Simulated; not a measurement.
Structure: BaAlGeH (P3m1) from a database structure, at its r2SCAN minimum. Space group P3m1 (No. 156), trigonal; a = 4.346 Å, c = 5.260 Å in the conventional setting, 21.52 Å³ an atom. Ba has 3 H at 2.61 Å and 6 Ge at 3.46–3.82 Å; Al has 1 H at 1.72 Å and 3 Ge at 2.55 Å; Ge has 3 Al at 2.55 Å and 6 Ba at 3.46–3.82 Å; H has 1 Al at 1.72 Å and 3 Ba at 2.61 Å.

```
Ba Al Ge H
1.0
     4.34649    0.00000    0.00000
    -2.17324    3.76417    0.00000
     0.00000    0.00000    5.26033
Ba Al Ge H
1 1 1 1
Direct
  0.33333 0.66667 0.10176
  0.00000 0.00000 0.64148
  0.66667 0.33333 0.55428
  0.00000 0.00000 0.96848
```

4 runs of the program on this cell differ in the functional (and in the settings that go with it). Levels are in eV from each run's valence top; v1 is the last filled band, c1 the first empty one.

Run A, mean stress -3.0 GPa (compression positive):
```
point     v4     v3     v2     v1    c1    c2
    Γ  -4.32  -0.83  -0.41  -0.41  1.07  3.20
    M  -5.83  -3.07  -1.10  -0.52  0.74  2.24
    K  -5.61  -3.07  -2.66  -0.75  1.26  2.78
    A  -5.27  -0.06  -0.06  -0.06  1.21  1.93
    L  -5.38  -3.24  -1.57  -0.81  1.64  3.38
    H  -5.85  -2.96  -2.22  -0.46  3.01  3.57
```

Run B, mean stress -0.2 GPa (compression positive):
```
point     v4     v3     v2     v1    c1    c2
    Γ  -4.88  -0.82  -0.35  -0.35  1.77  3.98
    M  -6.52  -3.46  -1.18  -0.46  1.21  3.03
    K  -6.30  -3.31  -3.01  -0.75  1.84  3.50
    A  -5.95  -0.07  -0.01  -0.01  2.05  2.61
    L  -5.99  -3.66  -1.66  -0.87  2.24  4.22
    H  -6.52  -3.39  -2.44  -0.50  3.79  4.51
```

Run C, mean stress -0.3 GPa (compression positive):
```
point     v4     v3     v2     v1    c1    c2
    Γ  -4.98  -0.89  -0.36  -0.36  2.37  4.64
    M  -6.64  -3.55  -1.20  -0.48  1.80  3.67
    K  -6.40  -3.41  -3.08  -0.79  2.46  4.14
    A  -6.08  -0.09   0.00   0.00  2.65  3.24
    L  -6.09  -3.76  -1.71  -0.93  2.87  4.88
    H  -6.64  -3.49  -2.52  -0.56  4.43  5.18
```

Run D, mean stress 0.0 GPa (compression positive):
```
point     v4     v3     v2     v1    c1    c2
    Γ  -4.54  -0.72  -0.35  -0.35  1.52  3.59
    M  -6.04  -3.22  -1.13  -0.45  1.02  2.81
    K  -5.85  -3.09  -2.82  -0.71  1.61  3.24
    A  -5.46  -0.05  -0.03  -0.03  1.79  2.31
    L  -5.58  -3.39  -1.58  -0.75  2.00  3.93
    H  -6.06  -3.14  -2.29  -0.42  3.66  4.16
```

**Question.** Match the runs to LDA, r2SCAN, HSE06, PBE0.

**Answer.** A is LDA, B is HSE06, C is PBE0, D is r2SCAN. In order of the gap: LDA 0.68, r2SCAN 1.02, HSE06 1.21, PBE0 1.79 eV.

The values are computed, spin-unpolarised, and not measurements.

Spin-orbit coupling is left out.

The program warns that its thresholds are loose for a hybrid's stress.

The meshes of the hybrids are coarse, so their gaps aren't converged to the digits shown.

Wall times with 4 atoms in the input: LDA single point, 12 s; PBE band structure, 16 s; PBE relaxation, 17 s; r2SCAN single point, 25 s; r2SCAN relaxation, 30 s; PBE0 single point, 2.9 min; HSE06 single point, 2.9 min. They ran on 2 threads of Arm Neoverse V1. Launch command: `dft run input.yaml --threads 2 --pin off --max-ram 2211MiB --backend cpu --events-out ev --progress --plain --runs-dir out`. The times give a sense of scale, and aren't a controlled comparison. The hosts were shared, and the program was a development build.
